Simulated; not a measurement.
# MnCO3 (Rhodochrosite): tuning threads

Input of the first run (threads 56); the others differ in this setting and in those tied to it:

input.yaml

```yaml
crystal:
  lattice:
    - [2.3865, 1.3778464174, 5.214]
    - [-2.3865, 1.3778464174, 5.214]
    - [0.0, -2.7556928348, 5.214]
  atoms:
    - { symbol: Mn, position: [0.5, 0.5, 0.5], spin: 4.0 }
    - { symbol: Mn, position: [0.0, 0.0, 0.0], spin: 4.0 }
    - { symbol: O, position: [0.0195, 0.75, 0.4805] }
    - { symbol: O, position: [0.75, 0.4805, 0.0195] }
    - { symbol: O, position: [0.4805, 0.0195, 0.75] }
    - { symbol: O, position: [0.9805, 0.25, 0.5195] }
    - { symbol: O, position: [0.25, 0.5195, 0.9805] }
    - { symbol: O, position: [0.5195, 0.9805, 0.25] }
    - { symbol: C, position: [0.75, 0.75, 0.75] }
    - { symbol: C, position: [0.25, 0.25, 0.25] }
kpoints:
  mp_grid: { grid: [7, 7, 7] }
scf:
  occupations: { method: fermi_dirac, width: 0.05 }
hamiltonian:
  xc: pbe
  pseudopotentials: { kind: all_electron, lapw: { basis_error: 0.002 } }
magnetization:
  spin_polarized: true
output:
  forces: true
  stress: true
  eigenvalues: true
```

Potentials or basis: all-electron LAPW, scalar-relativistic.

Launch:

```sh
$ dft run input.yaml --threads 56 --pin off --max-ram 65536MiB --backend cpu --events-out ev --progress --plain --runs-dir out
```

Hardware: Arm Neoverse N1.

Problem. The values tried are 56, 32, 16, 8, 4. Which gives the shortest run?

Solution. Fastest here: 56 (29 s); slowest of those that converged: 8 (150 s). These are single runs, one after another on one machine, so differences under about a fifth mean little.

| threads | energy less the last converged row (meV/atom) | SCF cycles | wall time (s) | peak memory (GiB) |
| --- | --- | --- | --- | --- |
| 56 | 0.00 | 10 | 29 | 5.6 |
| 32 | 0.00 | 10 | 42 | 4.4 |
| 16 | 0.00 | 10 | 76 | 3.3 |
| 8 | 0.00 | 10 | 150 | 2.7 |
| 4 | timed out after 270 s | - | - | - |

Caveat: the magnetic or orbital state may not be the lowest; an odd mesh through Γ misses points on the zone boundary, where band edges often lie; only a ferromagnetic start was run, and an antiferromagnetic order may lie lower in energy.
